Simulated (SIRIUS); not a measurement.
# SiC (Moissanite) under changes of volume

One of the cells (10.548 Å³/atom); the others are scaled copies at fixed shape and fractional positions:

```
CELL_PARAMETERS angstrom
3.09637 0.00000 0.00000
-1.54819 2.68154 0.00000
0.00000 0.00000 5.08143
ATOMIC_POSITIONS crystal
Si 0.66667 0.33333 0.50000
Si 0.33333 0.66667 0.00000
C 0.66667 0.33333 0.88500
C 0.33333 0.66667 0.38500
```

| Quantity | Value |
| --- | --- |
| Program | SIRIUS 7.12.0 |
| Functional | PBE |
| Potentials or basis | all-electron FP-LAPW |
| Cutoff | 325 eV |
| Basis | apw+lo standard |
| k mesh | 10 × 10 × 5 |
| Occupations | fermi-dirac, width 0.05 eV |
| Spin | no spin polarisation |

```tsv
volume (Å³/atom)	energy over the lowest point (meV/atom)	gap on the mesh (eV)
9.721	?	?
9.927	24.12	2.42
10.134	9.83	2.45
10.548	0.00	2.52
10.755	3.34	2.52
10.961	11.53	2.49
```

Problem. What does the run at 9.721 Å³/atom give?

Solution. Energy over the lowest point 45.56 meV/atom; gap on the mesh 2.38 eV.

Worked out: A Birch-Murnaghan fit of order 3 (a polynomial in V^(-2/3)) to the other rows has its minimum at 10.52 Å³/atom with B0 = V·E''(V) = 213 GPa and B' = 3.7 at fixed shape and positions, which overstates the stiffness. It gives 45.35 meV/atom at 9.721 Å³/atom, against the run's 45.56. A parabola through the other rows of the gap, of slope 3.93 eV per unit of ln V there, extrapolates to 2.34 eV, against the run's 2.38.

Energies are extrapolated to zero smearing.

Caveats: an odd mesh through Γ misses points on the zone boundary, where band edges often lie.

Time and hardware: 6 timed runs behind this (PBE equation of state; inputs of 4 atoms) took 2.4 to 2.8 min of wall time each (median 2.6 min), on 2 threads of Arm Neoverse V1. The hosts were shared with other jobs.
